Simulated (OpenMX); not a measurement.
CoS:

```
Co S
1.0
     3.62338    0.00000    0.00000
     0.00000    3.62338    0.00000
     0.00000    0.00000    5.01289
Co S
2 2
Direct
  0.50000 0.50000 0.00000
  0.00000 0.00000 0.00000
  0.00000 0.50000 0.23491
  0.50000 0.00000 0.76509
```

Measurements of this composition are mostly on another form, of space group No. 194.

| Property | Result |
| --- | --- |
| Program | OpenMX 3.8.5 |
| Task | single point |
| Functional | PBE |
| Potentials or basis | OpenMX 2013 PBE set, Co6.0H-s3p2d2, S7.0-s2p2d1f1, grid cutoff 500 Ry |
| k mesh | 7 × 7 × 7 |
| Occupations | fermi-dirac, width 0.05 eV |
| Spin | collinear spin, ferromagnetic start |
| Starting moments | [2.0, 2.0, 0.0, 0.0] μB |

On this cell: pressure 7.7 GPa; largest force 1.123 eV/Å; net moment 0.96 μB per cell; site moments Co +0.46; S +0.02 μB; band gap on the k mesh none (metal or under the smearing width).

The same run follows on a disturbed copy (atoms moved at random, drawn with an rms of 0.05 Å):

```xyz
4
Lattice="3.6234 0.0000 0.0000 0.0000 3.6234 0.0000 0.0000 0.0000 5.0129" Properties=species:S:1:pos:R:3 pbc="T T T"
Co    1.7736    1.7888   -0.0136
Co   -0.0039    0.0177   -0.0112
S    -0.0208    1.8132    1.1770
S     1.8001   -0.0465    3.8350
```

Question: What changes?

Answer: The energy (extrapolated to zero smearing) moves by +4.9 meV/atom; pressure 7.8 GPa; largest force 1.327 eV/Å; net moment 0.96 μB per cell; site moments Co +0.46; S +0.03, +0.02 μB; band gap on the k mesh none (metal or under the smearing width).

Forces on the atoms (eV/Å):
```
Co   0.414 -0.012  0.169
Co  -0.289 -0.488  0.138
S   -0.155  0.131  1.007
S    0.050  0.348 -1.279
```

Caveats: the basis of atomic orbitals isn't converged, which shifts pressures, moduli and gaps; forces of over 1 eV/Å show positions far from the minimum, so gaps and moduli don't describe the material at rest (some runs).

Cost: of two timed runs behind this (PBE single point; inputs of 4 atoms), the shorter needed 8.6 min of wall time and the longer 9.5 min, on one thread of Arm Neoverse V2. Launch command: `openmx CoS.dat -nt 1 > CoS.std`. The hosts were shared, so the times are rough.
